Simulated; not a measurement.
# In: projected DOS by orbital

```yaml
crystal:
  lattice:
    - [-1.62974, 1.62974, 2.49290]
    - [1.62974, -1.62974, 2.49290]
    - [1.62974, 1.62974, -2.49290]
  atoms:
    - { symbol: In, position: [0.00000, 0.00000, 0.00000] }
```

The cell is the one relaxed in the Materials Project (mp-1055994), not relaxed further here; entries there can be hypothetical.

Spin–orbit coupling is left out, though it moves levels of the heavy atoms by tenths of an eV or more.

Level of theory: DFT, r2SCAN, all-electron LAPW, scalar-relativistic.

Settings: a Γ-centred 14×14×14 k mesh, Fermi–Dirac smearing of 0.03 eV, basis error target 1 meV/atom, no spin polarisation.

States per eV for one atom of each kind, in 0.4 eV bins named by their centres, from the Fermi level, projected on a minimal set of Löwdin-orthogonalised atomic shells; orbitals are real harmonics on the Cartesian axes, equal curves share a column, and empty bins are left out, as is all above 7.2 eV, near the top of the computed bands.

In 5p:

```
# E all pz px=py
-9.9 0.01 0.00 0.00
-9.5 0.04 0.01 0.01
-9.1 0.06 0.02 0.02
-8.7 0.08 0.03 0.03
-8.3 0.09 0.03 0.03
-7.9 0.11 0.04 0.04
-7.5 0.12 0.04 0.04
-7.1 0.13 0.04 0.04
-6.7 0.14 0.04 0.05
-6.3 0.14 0.05 0.05
-5.9 0.15 0.05 0.05
-5.5 0.15 0.05 0.05
-5.1 0.16 0.05 0.05
-4.7 0.16 0.05 0.06
-4.3 0.16 0.05 0.05
-3.9 0.14 0.05 0.05
-3.5 0.13 0.04 0.04
-3.1 0.16 0.04 0.06
-2.7 0.18 0.05 0.07
-2.3 0.22 0.06 0.08
-1.9 0.22 0.08 0.07
-1.5 0.28 0.11 0.08
-1.1 0.38 0.13 0.13
-0.7 0.37 0.10 0.14
-0.3 0.28 0.08 0.10
0.1 0.26 0.08 0.09
0.5 0.32 0.11 0.11
0.9 0.34 0.12 0.11
1.3 0.35 0.12 0.11
1.7 0.35 0.12 0.11
2.1 0.37 0.12 0.13
2.5 0.39 0.13 0.13
2.9 0.43 0.14 0.14
3.3 0.45 0.16 0.15
3.7 0.49 0.20 0.15
4.1 0.54 0.22 0.16
4.5 0.53 0.20 0.17
4.9 0.53 0.19 0.17
5.3 0.51 0.18 0.17
5.7 0.48 0.17 0.16
6.1 0.46 0.16 0.15
6.5 0.43 0.15 0.14
6.9 0.41 0.14 0.13
```

In 5s:

```
# E all
-9.9 0.03
-9.5 0.06
-9.1 0.07
-8.7 0.08
-8.3 0.09
-7.9 0.10
-7.5 0.10
-7.1 0.11
-6.7 0.12
-6.3 0.13
-5.9 0.14
-5.5 0.16
-5.1 0.18
-4.7 0.23
-4.3 0.23
-3.9 0.20
-3.5 0.19
-3.1 0.19
-2.7 0.16
-2.3 0.13
-1.9 0.09
-1.5 0.08
-1.1 0.12
-0.7 0.14
-0.3 0.13
0.1 0.12
0.5 0.13
0.9 0.12
1.3 0.12
1.7 0.11
2.1 0.11
2.5 0.10
2.9 0.09
3.3 0.09
3.7 0.08
4.1 0.07
4.5 0.07
4.9 0.06
5.3 0.05
5.7 0.05
6.1 0.04
6.5 0.04
6.9 0.03
```

The run behind this needed 23 s (wall time) on one thread of Arm Neoverse V1, with a peak memory of 0.41 GiB. Command: `dft run input.yaml --threads 1 --pin off --max-ram 2048MiB --backend cpu --events-out ev --progress --plain --runs-dir out`. The host was shared, and the program was a development build.
